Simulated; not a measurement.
## SrHg under strain

The calculation used DFT PBE, scalar-relativistic, plane waves, PAW. Run with 420 eV cutoff, 10×10×10 k-mesh, Gaussian smearing of 0.10 eV, no spin polarisation.

Reference structure (relaxed):

```
Sr Hg
1.0
     4.01614    0.00000    0.00000
     0.00000    4.01614    0.00000
     0.00000    0.00000    4.01614
Sr Hg
1 1
Direct
  0.50000 0.50000 0.50000
  0.00000 0.00000 0.00000
```

Deformation: c alone is stretched, the rest of the cell is held and the atoms relax, all within the symmetry that the strain leaves. Energies are extrapolated to zero smearing.

Spin–orbit coupling is left out, which can shift energies with elements as heavy as these.

| strain (%) | ΔE (meV/atom) | a (Å) | b (Å) | c (Å) |
| --- | --- | --- | --- | --- |
| -4.5 | 11.5 | 4.016 | 4.016 | 3.835 |
| -3.0 | 5.1 | 4.016 | 4.016 | 3.896 |
| -1.5 | 1.3 | 4.016 | 4.016 | 3.956 |
| +0.0 | 0.0 | 4.016 | 4.016 | 4.016 |
| +1.5 | 1.2 | 4.016 | 4.016 | 4.076 |
| +3.0 | 4.8 | 4.016 | 4.016 | 4.137 |
| +4.5 | 10.4 | 4.016 | 4.016 | 4.197 |

Question: What stiffness (1/V) d²E/dε² at zero strain does a cubic fit over all points give?

Answer: A cubic fit gives (1/V) d²E/dε² = 53 GPa at zero strain (the elastic constant along c at held a and b).

Time and hardware: 7 of the runs behind this (PBE single point; inputs of 2 atoms) took 2.8 to 3.1 s of wall time each (median 3 s), on one thread (processor not recorded). Launch command of the longest: `dft run input.yaml --threads 1 --pin off --max-ram 1331MiB --backend cpu --events-out ev --progress --plain --runs-dir out`. The program was a development build.
